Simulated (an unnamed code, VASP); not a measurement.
# KTaO3 (Pm-3m) in two plane-wave programs

Wanted: the spread between two codes on one cell, functional and k mesh. The cell is taken from a series of runs on this material, whose earlier steps may have relaxed, scaled, displaced or heated it; both programs get it as it stands.

Method: plane waves, with VASP 6.6.1 beside it; HSE06, in the unnamed code.

## Step 1: The starting structure

It takes space group Pm-3m (No. 221, cubic). Conventional cell: a = 3.984 Å, b = 3.984 Å, c = 3.984 Å, α = 90.00°, β = 90.00°, γ = 90.00°. Nearest to K lie 12 O at 2.82 Å. Nearest to Ta lie 6 O at 1.99 Å. Nearest to O lie 2 Ta at 1.99 Å and 4 K at 2.82 Å. Farther neighbours and most contacts between anions are not listed.

## Step 2: unnamed code: single point, HSE06

The unnamed code runs on its PAW soft_1 files.

A single point takes one fixed geometry, so differences don't come from the geometry; what else differs is listed under the comparison.

Input file input.yaml:

```yaml
crystal:
  lattice:
    - [3.9844211947, 0.0, 0.0]
    - [0.0, 3.9844211947, 0.0]
    - [0.0, 0.0, 3.9844211947]
  atoms:
    - { symbol: K, position: [0.5, 0.5, 0.5] }
    - { symbol: Ta, position: [0.0, 0.0, 0.0] }
    - { symbol: O, position: [0.0, 0.5, 0.0] }
    - { symbol: O, position: [0.0, 0.0, 0.5] }
    - { symbol: O, position: [0.5, 0.0, 0.0] }
basis:
  ecutwfc: 420
  xc_grid: 2
hamiltonian:
  xc: hse06
  pseudopotentials: { kind: paw, paw: { folder: soft_1 } }
kpoints:
  mp_grid: { grid: [5, 5, 5] }
scf:
  occupations: { method: fermi_dirac, width: 0.01 }
  max_iter: 150
output:
  forces: true
  stress: true
checkpoint:
  write: "../hse06.run"
  compress: false
  write_wavefunctions: false
  write_every: 100000
```

The run is started by

```console
dft run input.yaml --threads 8 --pin off --max-ram 15073MiB --backend cpu --events-out ev --progress --plain --runs-dir out
```

Numbers of over 12 decimals in the logs are rounded to 6 here.

Output:

```text
Warning: output.stress: scf.convergence.dr2_threshold = 1e-7 eV (the SCF's general default) is looser than the 5e-10 eV advised for a printed stress (1e-10 eV for each atom of the cell: 5). What an SCF threshold leaves in a stress goes as its square root, and in the free energy as the threshold itself, and one threshold admits the most on a small cell: [figures from the program's tests cut] Set scf.convergence.dr2_threshold to 5e-10 eV or tighter. The threshold is an SCF's pass mark: one that does not reach it within its budget of iterations ends unconverged, or closes short of it on a stop that the run arms, and scf.convergence.dr2_threshold's page says what that costs each kind of run
Warning: output.stress: scf.exx.energy_threshold = 1e-6 eV is looser than the 5e-8 eV advised for a stress under a hybrid functional (1e-8 eV for each atom of the cell: 5). Every SCF of the exchange loop can meet its threshold on dr2 while the loop round them stops early: no threshold on dr2 bounds what that leaves in the stress. Set scf.exx.energy_threshold to 5e-8 eV or tighter. The threshold is the loop's pass mark: a loop that does not reach it within its budget of cycles ends unconverged, and scf.exx.energy_threshold's page has the law
Engine: dft, aarch64-unknown-linux-gnu
Pseudopotentials: kind: paw
Pseudopotential: K, paw, valence charge 9, recommended cutoff 420 eV (normal), soft_1/K.paw
Pseudopotential: Ta, paw, valence charge 13, recommended cutoff 420 eV (normal), soft_1/Ta.paw
Pseudopotential: O, paw, valence charge 6, recommended cutoff 420 eV (normal), soft_1/O.paw
Functional definition: HSE06
  parameter a = 0.25
  parameter omega = 0.11/bohr
  exchange = pbe_x - a*pbe_x_sr(omega) + a*exact_x_sr(omega)
  correlation = pbe_c
Crystal: 5 atoms, lattice volume = 63.255 Å³
Basis set: ecut = 420 eV, 1237 PW (Γ), exchange–correlation on 54×54×54 points (8 copies of the dense FFT grid, shifted against one another)
Bands: 25, of which v1, the nominal top of the filled ones, is band 20 counted from 1 (19 counted from 0)
Symmetry: 48 space group operations
Space group: Pm-3m (ITA 221), of the structure as read, at distance tolerance 4.0e-5 Å
k-points: 10 of 125
Non-local potential: K, projectors of the file, l = 0: 3, l = 1: 2, l = 2: 2
Non-local potential: Ta, projectors of the file, l = 0: 3, l = 1: 2, l = 2: 2, l = 3: 1
Non-local potential: O, projectors of the file, l = 0: 2, l = 1: 2, l = 2: 1
PAW form: soft (Blöchl's): semilocal exchange-correlation on the pseudo side does not see the compensation charge
PAW frozen core: K, regenerated for the run's functional, and the local potential with it (the file was generated under x = pbe(κ = 0.804, μ = 0.219515), c = pbe(β = 0.066725))
PAW frozen core: Ta, regenerated for the run's functional, and the local potential with it (the file was generated under x = pbe(κ = 0.804, μ = 0.219515), c = pbe(β = 0.066725))
PAW frozen core: O, regenerated for the run's functional, and the local potential with it (the file was generated under x = pbe(κ = 0.804, μ = 0.219515), c = pbe(β = 0.066725))
PAW one-centre angular grid: K, 110 points (default); XC on 64 Gauss nodes
PAW one-centre angular grid: Ta, 590 points (default); XC on 64 Gauss nodes
PAW one-centre angular grid: O, 110 points (default); XC on 96 Gauss nodes
Initial density: superposition of atomic densities (chi_scale 0.1, normalization cell, long waves kept (reshape's long-wave potential 0.00 eV rms))
Initial wavefunctions: pseudopotential atomic-orbital guess
Functional: x = pbe(κ = 0.804, μ = 0.219515), c = pbe(β = 0.066725), warm-up for x = pbe(κ = 0.804, μ = 0.219515) + 0.25 (exact − pbe) at short range (hse, ω = 0.207870 Å⁻¹), c = pbe(β = 0.066725); HSE06 as pw.x's `hse` composes it (authors' and Libxc's form: `xc: wpbeh`)
SCF iter   1: F=—  HF=-13179.629584 eV  |F-HF|=—  |Δ(HF+E_count)|=         —  Δρ=5.62e-2  dr2=2.07e0  ethr=1.00e-1  ⟨swp⟩=5.0  Hψ=702  notcnv=0
preconditioner: auto → none  [insulator: Δε(μ)=3.026 eV  Ē_g=13.998 eV  σ=0.010 eV  W_gap=1.00  n_scr=18 (ndim 8)  ℏωp=25.6 eV  f_vac=0.000  D(μ)=0.00/eV (n_scr^D=0)]
SCF iter   2: F=—  HF=-13179.194667 eV  |F-HF|=—  |Δ(HF+E_count)|=   4.35e-1  Δρ=2.46e-2  dr2=3.10e-1  ethr=5.17e-3  ⟨swp⟩=4.5  Hψ=630  notcnv=0  defer=8
iter 3 solved again at ethr=1.52e-5 eV; its pass at ethr=7.76e-4 eV (dr2=6.10e-3 eV) is discarded
SCF iter   3: F=—  HF=-13179.217982 eV  |F-HF|=—  |Δ(HF+E_count)|=   2.33e-2  Δρ=4.80e-3  dr2=6.02e-3  ethr=1.52e-5  ⟨swp⟩=5.1  Hψ=1350  notcnv=0  defer=9
SCF iter   4: F=-13179.222401 eV  HF=-13179.222490 eV  |F-HF|=8.84e-5  |Δ(HF+E_count)|=   4.51e-3  Δρ=8.03e-4  dr2=3.85e-4  ethr=1.50e-5  ⟨swp⟩=3.7  Hψ=562  notcnv=0  defer=8
SCF 1 stopped early in 4 iterations: F = -13179.222401 eV  dr2 = 3.85e-4
  greatest PAW one-centre occupation: 0.999 electrons in one spin orbital (limit 2), on the Ta atom at site 1 (counted from 0), in its partial waves of l = 0
Initial density: handed on by an earlier stage of this run
Initial wavefunctions: those handed on with the density
Functional: x = pbe(κ = 0.804, μ = 0.219515) + 0.25 (exact − pbe) at short range (hse, ω = 0.207870 Å⁻¹), c = pbe(β = 0.066725); HSE06 as pw.x's `hse` composes it (authors' and Libxc's form: `xc: wpbeh`)
Exchange kernel: α = 0.2500, screened, ω = 0.2079 Å⁻¹, Wigner–Seitz truncation, v(0) = 1045.2660 eV·Å³, q-mesh 5×5×5, nearest image of the exchange supercell L = 19.92 Å, pair-density grid 20×20×20, without the augmentation charges, whose exchange is taken in its separable form by FFT convolution over the k-point mesh (sized by the pseudopotential files, 27×27×27 at the most), smooth part of the exact exchange by density-matrix convolution
Frozen-core exchange: fock
SCF iter   1: F=—  HF=-13180.127509 eV  |F-HF|=—  |Δ(HF+E_count)|=         —  Δρ=1.34e-2  dr2=1.85e-1  ethr=9.62e-6  ⟨swp⟩=6.3  Hψ=1112  notcnv=0
preconditioner: auto → none  [insulator: Δε(μ)=4.084 eV  Ē_g=15.686 eV  σ=0.010 eV  W_gap=1.00  n_scr=18 (ndim 8)  ℏωp=25.6 eV  f_vac=0.011  D(μ)=0.00/eV (n_scr^D=0)]
SCF iter   2: F=—  HF=-13180.069643 eV  |F-HF|=—  |Δ(HF+E_count)|=   5.79e-2  Δρ=5.68e-3  dr2=1.29e-2  ethr=9.62e-6  ⟨swp⟩=5.9  Hψ=991  notcnv=0  defer=1
SCF iter   3: F=—  HF=-13180.084376 eV  |F-HF|=—  |Δ(HF+E_count)|=   1.47e-2  Δρ=1.68e-3  dr2=2.00e-3  ethr=9.62e-6  ⟨swp⟩=5.0  Hψ=789  notcnv=0  defer=3
SCF iter   4: F=—  HF=-13180.083811 eV  |F-HF|=—  |Δ(HF+E_count)|=   5.65e-4  Δρ=4.98e-4  dr2=2.06e-4  ethr=4.34e-6  ⟨swp⟩=3.3  Hψ=543  notcnv=0
SCF iter   5: F=—  HF=-13180.084488 eV  |F-HF|=—  |Δ(HF+E_count)|=   6.77e-4  Δρ=6.92e-4  dr2=3.00e-4  ethr=2.16e-7  ⟨swp⟩=4.6  Hψ=762  notcnv=0
SCF iter   6: F=-13180.084424 eV  HF=-13180.084409 eV  |F-HF|=1.44e-5  |Δ(HF+E_count)|=   7.89e-5  Δρ=1.62e-4  dr2=1.34e-5  ethr=2.16e-7  ⟨swp⟩=4.0  Hψ=675  notcnv=0
SCF 2 stopped early in 6 iterations: F = -13180.084424 eV  dr2 = 1.34e-5
  greatest PAW one-centre occupation: 1.001 electrons in one spin orbital (limit 2), on the Ta atom at site 1 (counted from 0), in its partial waves of l = 0
hybrid outer 1: dexx = +1.798e-2 eV, tail = 6.73e-5 eV
Exchange kernel: α = 0.2500, screened, ω = 0.2079 Å⁻¹, Wigner–Seitz truncation, v(0) = 1045.2660 eV·Å³, q-mesh 5×5×5, nearest image of the exchange supercell L = 19.92 Å, pair-density grid 20×20×20, without the augmentation charges, whose exchange is taken in its separable form by FFT convolution over the k-point mesh (sized by the pseudopotential files, 27×27×27 at the most), smooth part of the exact exchange by density-matrix convolution
Frozen-core exchange: fock
SCF iter   1: F=—  HF=-13180.084192 eV  |F-HF|=—  |Δ(HF+E_count)|=         —  Δρ=7.05e-5  dr2=1.91e-6  ethr=8.41e-7  ⟨swp⟩=6.3  Hψ=592  notcnv=0
preconditioner: auto → none  [insulator: Δε(μ)=3.719 eV  Ē_g=15.450 eV  σ=0.010 eV  W_gap=1.00  n_scr=18 (ndim 8)  ℏωp=25.6 eV  f_vac=0.012  D(μ)=0.00/eV (n_scr^D=0)]
SCF iter   2: F=—  HF=-13180.084192 eV  |F-HF|=—  |Δ(HF+E_count)|=   1.51e-7  Δρ=3.04e-5  dr2=3.18e-7  ethr=3.66e-9  ⟨swp⟩=4.0  Hψ=657  notcnv=0
SCF iter   3: F=—  HF=-13180.084193 eV  |F-HF|=—  |Δ(HF+E_count)|=   1.54e-6  Δρ=2.45e-5  dr2=3.40e-7  ethr=3.96e-10  ⟨swp⟩=5.1  Hψ=742  notcnv=0  defer=4
SCF iter   4: F=-13180.084193 eV  HF=-13180.084193 eV  |F-HF|=9.22e-10  |Δ(HF+E_count)|=   9.24e-8  Δρ=2.90e-6  dr2=2.22e-9  ethr=3.96e-10  ⟨swp⟩=3.9  Hψ=587  notcnv=0
SCF 3 converged in 4 iterations: F = -13180.084193 eV  dr2 = 2.22e-9
  Residual-converged pass: ⟨swp⟩=3.0  Hψ=558  notcnv=0  max |occ|·‖R‖ = 2.2e-6 eV (tolerance 2.4e-6 eV)  dr2=2.28e-9  dr2_onsite=4.38e-10  max |Δocc| = 0.0e0
hybrid outer 2: dexx = +1.493e-6 eV, tail = 2.27e-8 eV, Δε = 3.91e-3 eV (about 8.19e-5 eV left of the loop's levels)
hybrid SCF converged: 2 outer / 10 inner (+4 warm-up), last move |dexx| = 1.49e-6 eV, tail = 2.27e-8 eV
Stability not checked: this state was not tested for a lower state beside it, because the functional holds exact exchange (a hybrid, or Hartree-Fock), whose exchange loop this test does not read (fock_operator; see scf.lower_state_search)
Free energy (F): -13180.084193 eV
Frozen-core exchange: fock
Harris-Foulkes:  -13180.084193 eV  (|F-HF|=9.22e-10)
Internal energy: -13180.084193 eV  (E = F + TS)
E sigma→0 (E₀):  -13180.084193 eV
Fermi energy:    9.422260 eV
--- Per-component energies (eV) ---
  E_band       = -333.363286
  E_kinetic    = 1151.388191
  E_local      = -2203.415679  (includes V_loc(G=0)·N_el)
  E_nonlocal   = 159.488908
  E_hartree    = 787.647490
  E_xc         = -534.568373
  E_vxc        = -533.966255  (∫ρ·V_xc dr)
  E_exx        = -118.651091  (= α·E_x^exact, valence–valence)
  E_paw        = -9594.317504  (= ΣΔE_a)
  E_vpaw       = -244.854960  (= ΣTr[D̂ρ^β])
  E_aug_tail   = 0.002483  (compensation charges beyond the density's cutoff)
  E_ewald      = -2824.083934
  E_core_change = -3.574683  (= ΣΔE_core)
  E_smearing   = -0.000000  (= −TS)
  E_closure    = -0.000002  (closes the sum)
  Σ components = -13180.084193   (vs F -13180.084193, Δ=0.00e0)
--- Forces (eV/Å), atoms counted from 1 ---
  atom   1  K      0.00000000    -0.00000000    -0.00000000
  atom   2  Ta    -0.00000000     0.00000000     0.00000000
  atom   3  O      0.00000000    -0.00000000     0.00000000
  atom   4  O      0.00000000     0.00000000    -0.00000000
  atom   5  O      0.00000000    -0.00000000     0.00000000
  max |Σ_I F_I| component: 6.13e-29 eV/Å
--- Stress (GPa, compression-positive) ---
        0.138354       0.000000       0.000000
        0.000000       0.138354       0.000000
        0.000000       0.000000       0.138354
  P = ⅓ Tr σ = 0.1384 GPa (1.384 kbar)
--- Band table (eV; the first three rows and the last of 10) ---
  k-point 0: bands = [... 16 lower, 6.5364, 7.0133, 7.0133, 7.0133, 11.2771, 11.2771]
  k-point 1: bands = [... 16 lower, 6.1252, 6.3660, 6.8718, 6.8718, 11.3333, 12.3778]
  k-point 2: bands = [... 16 lower, 5.4737, 6.1084, 6.7813, 6.7813, 11.4280, 14.0425]
  k-point 9: bands = [... 16 lower, 3.6388, 7.4578, 7.4578, 7.5575, 15.4436, 15.5500]
  guard bands above this table: 3 of the run's 25 bands. The solve was not asked for them (output.publish_guard_bands: true or output.eigenvalues: true publishes all)
```

Wall time 12 s (8 threads of Arm Neoverse N1, shared host); peak memory 1.5 GiB.

The run ends at a pressure of 0.14 GPa.

(Continued in part 2 of 2.)

[Lines on the potential files, build, host, timing and source positions are cut from VASP's logs without a mark.]

[Logs are printed without paths, hosts, clocks, repeated set-up lines and the standing remarks that a program may print on its own settings, such as how far it seeks lower states.]

[Hosts, paths, dates, database ids (printed as entryN), source tags and the programs' standing remarks are cut or masked in the printed files.]

[VASP runs that did not converge can be left out without a line of their own.]
